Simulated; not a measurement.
# HgTe: computed properties

These are results of an electronic-structure code, DFT PBE+D3(BJ), scalar-relativistic, plane waves, PAW, not measurements.

Settings: cutoff 420 eV, Γ-centred mesh 12×12×4 on the computed 6-atom cell, Gaussian smearing of 0.02 eV; no spin polarisation.

The structure is relaxed at this level of theory with its symmetry kept. This form isn't the usual stable structure of the compound.

```cif
data_structure
_symmetry_space_group_name_H-M 'P3_121'
_symmetry_Int_Tables_number 152
_cell_length_a 4.5234
_cell_length_b 4.5234
_cell_length_c 10.2530
_cell_angle_alpha 90.000
_cell_angle_beta 90.000
_cell_angle_gamma 120.000
_cell_volume 181.68
loop_
_atom_site_label
_atom_site_type_symbol
_atom_site_symmetry_multiplicity
_atom_site_Wyckoff_symbol
_atom_site_fract_x
_atom_site_fract_y
_atom_site_fract_z
_atom_site_occupancy
Hg1 Hg 3 a 0.34860 0.34860 0.00000 1
Te1 Te 3 b 0.45631 0.45631 0.50000 1
```

* Space group: P3_121 (No. 152)
* Volume per atom: 30.28 Å³
* Kohn–Sham band gap: 0.43 eV, indirect from A to Γ
* Löwdin character of the top 1 eV of the valence band: Te 5p 84 %, unprojected 5 %
* Löwdin character of the lowest 1 eV of the conduction band: Te 5p 51 %, Hg 6s 30 %, unprojected 14 %
* Electron masses at the edge by Cartesian direction of the standard setting (m_e; degenerate bands sorted by energy; no spin-orbit coupling): x: 1.9; y: 1.9; z: 0.28
* Hole masses at the edge by Cartesian direction of the standard setting (m_e; degenerate bands sorted by energy; no spin-orbit coupling): x: 0.67; y: 0.67; z: 1.2
* Bader charges (e): Hg (3 in the cell) 0.10, Te (3 in the cell) -0.10

Spin-orbit coupling is left out, which matters for the bands of heavy elements.

Cost: 3 of the runs behind this (inputs of 6 atoms) needed 2.7 to 6.3 min of wall time each, on one thread of Intel Xeon Platinum 8259CL (Skylake/Cascade Lake) or Intel Xeon at 2.5 GHz (Skylake/Cascade Lake). Among them: PBE+D3(BJ) single point, 6.3 min. Launch command: `dft run input.yaml --threads 1 --pin off --max-ram 2560MiB --backend cpu --events-out ev --progress --plain --runs-dir out`. The hosts were shared, and the program was a development build.
